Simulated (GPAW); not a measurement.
# PtS (P4_2/mmc) in GPAW: convergence with smearing width (eV)

Aim: find how far smearing width (eV) must go before the results for PtS settle, at r2SCAN. This setting moves, with any that are tied to it; all else stays.

Program: GPAW 26.7.0. These are calculated values, not measurements. Logs are shortened: lines on timing, memory, paths and dates and some standing lists are left out, and cuts for length are marked. The log counts tension as positive stress, the text compression.

## Step 1: The crystal as given

It takes space group P4_2/mmc (No. 131, tetragonal). The conventional cell has a = 3.494 Å, b = 3.494 Å, c = 6.116 Å, α = 90.00°, β = 90.00°, γ = 90.00°. Pt (site symmetry mmm) has 4 S at 2.32 Å as nearest neighbours. Around S (site symmetry -4m2) lie 4 Pt at 2.32 Å.

The cell comes from a database or a generator and needn't be the stable form of this composition.

## Step 2: With smearing width (eV) 0.5

run.py reads:

```python
from ase.dft.bandgap import bandgap
from ase.io import read, write
from ase.units import GPa
from gpaw import GPAW, PW

atoms = read('POSCAR')

calc = GPAW(mode=PW(600),
            xc='MGGA_X_R2SCAN+MGGA_C_R2SCAN',
            kpts={'size': (5, 5, 3), 'gamma': True},
            occupations={'name': 'methfessel-paxton', 'width': 0.5, 'order': 1},
            nbands=39,
            convergence={'density': 1e-05, 'energy': 1e-05},
            maxiter=100,
            txt='gpaw.txt')
atoms.calc = calc
energy = atoms.get_potential_energy()
forces = atoms.get_forces()
stress = atoms.get_stress()
calc.write('gs.gpw')
write('result.traj', atoms)
print(f'Energy: {energy:.6f} eV')
print('Forces (eV/A):')
print(forces.round(4))
print('Stress (GPa):', (stress / GPa).round(3))
print('Fermi level:', round(calc.get_fermi_level(), 4), 'eV')
print(f'Gap: {bandgap(calc)[0]:.4f} eV, direct: {bandgap(calc, direct=True)[0]:.4f} eV')
```

POSCAR reads:

```
PtS
1.0
    3.4944617300      0.0000000000      0.0000000000
    0.0000000000      3.4944617300      0.0000000000
    0.0000000000      0.0000000000      6.1162938900
Pt S
2 2
Direct
    0.0000000000      0.5000000000      0.0000000000
    0.5000000000      0.0000000000      0.5000000000
    0.0000000000      0.0000000000      0.2500000000
    0.0000000000      0.0000000000      0.7500000000
```

Potentials or basis: GPAW PAW data sets (gpaw-data 1.2.1), pw.

Launch:

```
$ OMP_NUM_THREADS=1 python run.py
```

gpaw.txt:

```text
__  _  _
 | _ |_)|_||  |
 |__||  | ||/\| - 26.7.0

Input parameters:
  mode=PW(ecut=600.0),
  convergence={'density': 1e-05, 'energy': 1e-05},
  kpts=MonkhorstPack(size=(5, 5, 3), gamma=True),
  maxiter=100,
  nbands=39,
  occupations=Occupations(name='methfessel-paxton', width=0.5, order=1),
  xc=XC(name='MGGA_X_R2SCAN+MGGA_C_R2SCAN')

Diagonalizing LCAO Hamiltonian
Converting LCAO to pw mode
   .--------.
  /|        |
 * |        |
 | |        |
 S |        |
 | |        |
 | | Pt     |
 | |        |
 S .--------.
 |Pt       /
 *--------*

Atoms  # Å, Bohr magnetons
|   | symbol |        x |        y |        z |    initial magnetic moments |
|---|--------|----------|----------|----------|-----------------------------|
| 0 |     Pt | 0.000000 | 1.747231 | 0.000000 | ( 0.0000,  0.0000,  0.0000) |
| 1 |     Pt | 1.747231 | 0.000000 | 3.058147 | ( 0.0000,  0.0000,  0.0000) |
| 2 |      S | 0.000000 | 0.000000 | 1.529073 | ( 0.0000,  0.0000,  0.0000) |
| 3 |      S | 0.000000 | 0.000000 | 4.587220 | ( 0.0000,  0.0000,  0.0000) |

Unit cell  # Å
| periodic |        x |        y |        z |  lengths |    angles |
|----------|----------|----------|----------|----------|-----------|
|      yes | 3.494462 | 0.000000 | 0.000000 | 3.494462 | 90.000000 |
|      yes | 0.000000 | 3.494462 | 0.000000 | 3.494462 | 90.000000 |
|      yes | 0.000000 | 0.000000 | 6.116294 | 6.116294 | 90.000000 |

Number of symmetries: 8
Symmetry operations  # r_c * U_cc + t_c -> r_c
|   | kind |            matrix            |
|---|------|------------------------------|
| 0 |  E   |  1, 0, 0,  0, 1, 0,  0, 0, 1 |
| 1 |  σ   |  1, 0, 0,  0, 1, 0,  0, 0,-1 |
| 2 |  σ   |  1, 0, 0,  0,-1, 0,  0, 0, 1 |
| 3 |  C2  |  1, 0, 0,  0,-1, 0,  0, 0,-1 |
| 4 |  σ   | -1, 0, 0,  0, 1, 0,  0, 0, 1 |
| 5 |  C2  | -1, 0, 0,  0, 1, 0,  0, 0,-1 |
| 6 |  C2  | -1, 0, 0,  0,-1, 0,  0, 0, 1 |
| 7 |  i   | -1, 0, 0,  0,-1, 0,  0, 0,-1 |

BZ-sampling:
  Number of BZ points: 75
  Number of IBZ points: 18

  Monkhorst-Pack size: [5, 5, 3]
  Monkhorst-Pack shift: [0, 0, 0]

K-points  # in reciprocal-cell coordinates
|     |                                coordinates |     weight |
|-----|--------------------------------------------|------------|
|   0 | (  0.00000000,   0.00000000,   0.00000000) | 0.01333333 |
|   1 | (  0.00000000,   0.00000000,   0.33333333) | 0.02666667 |
|   2 | (  0.00000000,   0.20000000,   0.00000000) | 0.02666667 |
|   3 | (  0.00000000,   0.20000000,   0.33333333) | 0.05333333 |
|   4 | (  0.00000000,   0.40000000,   0.00000000) | 0.02666667 |
|   5 | (  0.00000000,   0.40000000,   0.33333333) | 0.05333333 |
|   6 | (  0.20000000,   0.00000000,   0.00000000) | 0.02666667 |
|   7 | (  0.20000000,   0.00000000,   0.33333333) | 0.05333333 |
|   8 | (  0.20000000,   0.20000000,   0.00000000) | 0.05333333 |
|   9 | (  0.20000000,   0.20000000,   0.33333333) | 0.10666667 |
| ... |                                            |            |
|  17 | (  0.40000000,   0.40000000,   0.33333333) | 0.10666667 |

Plane wave coefficients: 2503
Cutoff: 600.0 eV

Spin-components: 1 (collinear spins)
Bands:           39
Projectors:      22
Spin-degeneracy: 2
Datatype:        complex128

Parallelization:
  kpt:    1
  domain: 1
  band:   1

Density:
  Valence electrons: 44.0
  Components: 1
  Grid points: [20 20 35]
  Charge: 0.0  # |e|

Potential:
  Grid points: [20 20 35]

species:
  Pt:
    name:    Platinum
    Z:       78.0
    valence: 16
    core:    62
    charge:  0.0  # [|e|]
    compensation charges:
      type: gauss
      rc: 0.41  # [Å]
      lmax: 2
    cutoffs:
      filter: 2.26  # [Å]
      core: 2.26  # [Å]
    projectors
    | kind |    occ | energy [eV] | rcut [Å] |
    |------|--------|-------------|----------|
    |   6s |  1.000 |      -5.628 |    1.307 |
    |   5p |  6.000 |     -56.051 |    1.371 |
    |   6p |  0.000 |      -0.845 |    1.371 |
    |   5d |  9.000 |      -6.153 |    1.307 |
    |    s |        |      21.583 |    1.307 |
    |    d |        |      21.058 |    1.307 |

    Using partial waves for Pt as LCAO basis

  S:
    name:    Sulfur
    Z:       16.0
    valence: 6
    core:    10
    charge:  0.0  # [|e|]
    compensation charges:
      type: gauss
      rc: 0.24  # [Å]
      lmax: 2
    cutoffs:
      filter: 1.77  # [Å]
      core: 1.66  # [Å]
    projectors
    | kind |    occ | energy [eV] | rcut [Å] |
    |------|--------|-------------|----------|
    |   3s |  2.000 |     -17.254 |    0.974 |
    |   3p |  4.000 |      -7.008 |    0.979 |
    |    s |        |       9.957 |    0.974 |
    |    p |        |      20.203 |    0.979 |
    |    d |        |       0.000 |    0.900 |

    Using partial waves for S as LCAO basis

Reference energy: -1022465.965330  # eV

eigensolver:
  PPCG
  Converge bands: occupied
  niter=2

density mixing:
  MSR1-Mixer
  Pratt-step length: 0.05
  Maximum mixing coefficient: 0.75
  Old densities: 10
  SVD Regularization: 0.005
  Good broyden scale: 1.0
  Trust region scale: 1.0
  Backstep threshold: 4.0
  History deletion threshold: 6.0
  Fourier metric: weight=20.0, sigma=0.015

occupation numbers:
  Methfessel-Paxton:
    width: 0.5000  # eV
    order: 1

poisson solver:
  ecut: 4800.0  # eV

xc functional:
  name: MGGA_X_R2SCAN+MGGA_C_R2SCAN with 2 nearest neighbor stencil

convergence criteria:
- Maximum integral of absolute [dens]ity change: 1e-05 electrons / valence electron
- Maximum [total energy] change in last 3 cyles: 1e-05 eV / valence electron
- Maximum integral of absolute [eigenst]ate change: 4e-08 eV^2 / valence electron
maximum number of iterations: 100

SCF iterations
|iter     | |      energy | eigst |  dens |
|---------|-|-------------|-------|-------|
|iter:   1| |  -72.350037 | +0.65 |       |
|iter:   2| |  -62.173764 | -0.98 | -1.20 |
|iter:   3| |  -61.901098 | -1.96 | -1.25 |
|iter:   4| |  -61.859143 | -2.68 | -1.50 |
|iter:   5| |  -61.864703 | -2.93 | -1.76 |
|iter:   6| |  -61.829051 | -3.47 | -1.96 |
|iter:   7| |  -61.825022 | -3.80 | -2.25 |
|iter:   8| |  -61.824948 | -4.46 | -2.74 |
|iter:   9| |  -61.824969c| -5.86 | -3.46 |
|iter:  10| |  -61.824967c| -6.83 | -3.95 |
|iter:  11| |  -61.824967c| -8.12c| -4.56 |
|iter:  12| |  -61.824967c| -8.36c| -5.11c|

Converged in 12 steps
Energy contributions relative to reference atoms: (reference = -1022465.965330)

Energy contributions:
  Kinetic:           5.030330
  Coulomb:          -7.063365
  Zero:             -1.174307
  External:          0.000000
  Xc:              -58.653602
  Entropy:           0.053967
  Spinorbit:         0.000000
  ----------------------------
  Free energy:     -61.806978
  Extrapolated:    -61.824967

dipole moment: (-34.249035, -34.249037, -20.875299)  # |e|*Ang

Fermi level: 6.928
Eigenvalues  # (at kpt = [0.000, 0.000, 0.000])
| band index |      eig [eV] | occ [0-2] |
|------------|---------------|-----------|
|          0 |       -47.136 |     2.000 |
|        ... |               |           |
|         14 |         4.294 |     2.000 |
|         15 |         4.294 |     2.000 |
|         16 |         4.851 |     2.000 |
|         17 |         4.851 |     2.000 |
|         18 |         4.864 |     2.000 |
|         19 |         5.144 |     2.000 |
|         20 |         5.176 |     2.000 |
|         21 |         5.613 |     2.001 |
|         22 |        10.748 |    -0.000 |
|         23 |        10.748 |    -0.000 |
|         24 |        11.226 |    -0.000 |
|         25 |        12.871 |    -0.000 |
|         26 |        14.576 |    -0.000 |
|         27 |        14.629 |    -0.000 |
|         28 |        15.148 |    -0.000 |
|         29 |        15.148 |    -0.000 |
|        ... |               |           |
|         38 |        25.240 |     0.000 |

Gap: 1.180 eV
Transition (v -> c):
  (s=0, k=16, n=21, [0.40, 0.40, 0.00]) -> (s=0, k=16, n=22, [0.40, 0.40, 0.00])
No difference between direct/indirect transitions

Forces  # eV/Ang
|        x |       y |        z |
|----------|---------|----------|
|  0.00000 | 0.00000 |  0.00000 |  # Pt   0
| -0.00000 | 0.00000 |  0.00000 |  # Pt   1
|  0.00000 | 0.00000 | -0.00006 |  # S    2
|  0.00000 | 0.00000 |  0.00006 |  # S    3

Stress tensor  # eV/Ang^3
|        x |        y |        z |
|----------|----------|----------|
| 0.002290 | 0.000000 | 0.000000 |
| 0.000000 | 0.002284 | 0.000000 |
| 0.000000 | 0.000000 | 0.001068 |

# Writing to gs.gpw (mode='')
```

Run time: 86 s. Hardware: 1 thread of Arm Neoverse V1, shared host; peak memory 0.32 GiB.

What came out:

| Quantity | Value |
| --- | --- |
| Free energy | -61.8070 eV |
| Pressure | -0.3 GPa |
| Band gap on the k mesh | 1.18 eV, direct |

## Step 3: With smearing width (eV) 0.3

Edit run.py of step 2 so:

```diff
@@ -10,3 +10,3 @@
             kpts={'size': (5, 5, 3), 'gamma': True},
-            occupations={'name': 'methfessel-paxton', 'width': 0.5, 'order': 1},
+            occupations={'name': 'methfessel-paxton', 'width': 0.3, 'order': 1},
             nbands=39,
```

POSCAR is that of step 2.

Potentials or basis: GPAW PAW data sets (gpaw-data 1.2.1), pw.

Launch:

```
$ OMP_NUM_THREADS=1 python run.py
```

Wall time 82 s (1 thread of Arm Neoverse V1, shared host); peak memory 0.32 GiB.

Results:

| Quantity | Value |
| --- | --- |
| Free energy | -61.8252 eV |
| Pressure | -0.3 GPa |
| Band gap on the k mesh | 1.17 eV, direct |

## Step 4: With smearing width (eV) 0.2

Edit run.py of step 3 so:

```diff
@@ -10,3 +10,3 @@
             kpts={'size': (5, 5, 3), 'gamma': True},
-            occupations={'name': 'methfessel-paxton', 'width': 0.3, 'order': 1},
+            occupations={'name': 'methfessel-paxton', 'width': 0.2, 'order': 1},
             nbands=39,
```

POSCAR is that of step 3.

Launch:

```
$ OMP_NUM_THREADS=1 python run.py
```

Wall time 80 s (1 thread of Arm Neoverse V1, shared host); peak memory 0.32 GiB.

The run converged. Its results:

| Quantity | Value |
| --- | --- |
| Free energy | -61.8312 eV |
| Pressure | -0.3 GPa |
| Band gap on the k mesh | 1.17 eV, direct |

## Step 5: With smearing width (eV) 0.15

Edit run.py of step 4 so:

```diff
@@ -10,3 +10,3 @@
             kpts={'size': (5, 5, 3), 'gamma': True},
-            occupations={'name': 'methfessel-paxton', 'width': 0.2, 'order': 1},
+            occupations={'name': 'methfessel-paxton', 'width': 0.15, 'order': 1},
             nbands=39,
```

POSCAR is that of step 4.

Launch:

```
$ OMP_NUM_THREADS=1 python run.py
```

Wall time 80 s (1 thread of Arm Neoverse V1, shared host); peak memory 0.32 GiB.

It converged, with:

| Quantity | Value |
| --- | --- |
| Free energy | -61.8329 eV |
| Pressure | -0.3 GPa |
| Band gap on the k mesh | 1.17 eV, direct |

## Step 6: With smearing width (eV) 0.1

Edit run.py of step 5 so:

```diff
@@ -10,3 +10,3 @@
             kpts={'size': (5, 5, 3), 'gamma': True},
-            occupations={'name': 'methfessel-paxton', 'width': 0.15, 'order': 1},
+            occupations={'name': 'methfessel-paxton', 'width': 0.1, 'order': 1},
             nbands=39,
```

POSCAR is that of step 5.

Potentials or basis: GPAW PAW data sets (gpaw-data 1.2.1), pw.

Launch:

```
$ OMP_NUM_THREADS=1 python run.py
```

Wall time 80 s (1 thread of Arm Neoverse V1, shared host); peak memory 0.32 GiB.

Results (log left out):

| Quantity | Value |
| --- | --- |
| Free energy | -61.8335 eV |
| Pressure | -0.3 GPa |
| Band gap on the k mesh | 1.17 eV, direct |

## Step 7: With smearing width (eV) 0.05

Edit run.py of step 6 so:

```diff
@@ -10,3 +10,3 @@
             kpts={'size': (5, 5, 3), 'gamma': True},
-            occupations={'name': 'methfessel-paxton', 'width': 0.1, 'order': 1},
+            occupations={'name': 'methfessel-paxton', 'width': 0.05, 'order': 1},
             nbands=39,
```

POSCAR is that of step 6.

Launch:

```
$ OMP_NUM_THREADS=1 python run.py
```

Run time: 81 s. Hardware: 1 thread of Arm Neoverse V1, shared host; peak memory 0.32 GiB.

The run converged. Its results:

| Property | Result |
| --- | --- |
| Free energy | -61.8339 eV |
| Pressure | -0.3 GPa |
| Band gap on the k mesh | 1.17 eV, direct |

## Step 8: With smearing width (eV) 0.025

Edit run.py of step 7 so:

```diff
@@ -10,3 +10,3 @@
             kpts={'size': (5, 5, 3), 'gamma': True},
-            occupations={'name': 'methfessel-paxton', 'width': 0.05, 'order': 1},
+            occupations={'name': 'methfessel-paxton', 'width': 0.025, 'order': 1},
             nbands=39,
```

POSCAR is that of step 7.

Launch:

```
$ OMP_NUM_THREADS=1 python run.py
```

Run time: 79 s. Hardware: 1 thread of Arm Neoverse V1, shared host; peak memory 0.32 GiB.

It converged, with:

| Item | Value |
| --- | --- |
| Free energy | -61.8339 eV |
| Pressure | -0.3 GPa |
| Band gap on the k mesh | 1.17 eV, direct |

## Step 9: With smearing width (eV) 0.01

Edit run.py of step 8 so:

```diff
@@ -10,3 +10,3 @@
             kpts={'size': (5, 5, 3), 'gamma': True},
-            occupations={'name': 'methfessel-paxton', 'width': 0.025, 'order': 1},
+            occupations={'name': 'methfessel-paxton', 'width': 0.01, 'order': 1},
             nbands=39,
```

POSCAR is that of step 8.

Potentials or basis: GPAW PAW data sets (gpaw-data 1.2.1), pw.

Launch:

```
$ OMP_NUM_THREADS=1 python run.py
```

Wall time 79 s (1 thread of Arm Neoverse V1, shared host); peak memory 0.32 GiB.

It converged, with:

| Property | Result |
| --- | --- |
| Free energy | -61.8339 eV |
| Pressure | -0.3 GPa |
| Band gap on the k mesh | 1.17 eV, direct |

## Step 10: The series at a glance

```csv
smearing width (eV),"energy less the tightest run, at zero smearing (meV/atom)",pressure (GPa),gap on the mesh (eV),SCF cycles,CPU time (s),peak memory (GiB)
0.5,2.23,-0.30,1.180,12,86,0.32
0.3,0.34,-0.29,1.170,12,82,0.32
0.2,-0.06,-0.27,1.169,12,80,0.32
0.15,-0.05,-0.26,1.168,12,80,0.32
0.1,0.04,-0.25,1.166,12,80,0.32
0.05,0.00,-0.25,1.166,12,81,0.32
0.025,0.00,-0.25,1.166,12,79,0.32
0.01,0.00,-0.25,1.166,12,79,0.32
```

Against the tightest run, the energy stays within 1 meV/atom from 0.3 on; the pressure stays within 0.1 GPa from 0.5 on; the gap on the mesh stays within 0.01 eV from 0.3 on. The tightest run that finished is the yardstick and may itself not be fully converged.

Caveats: this smearing can pin the Fermi level at a band edge; the PAW data sets were made with another functional, which shifts forces and pressure a little; spin-orbit coupling is left out, which moves the levels of the heavy elements; an odd mesh through Γ misses points on the zone boundary, where band edges often lie.
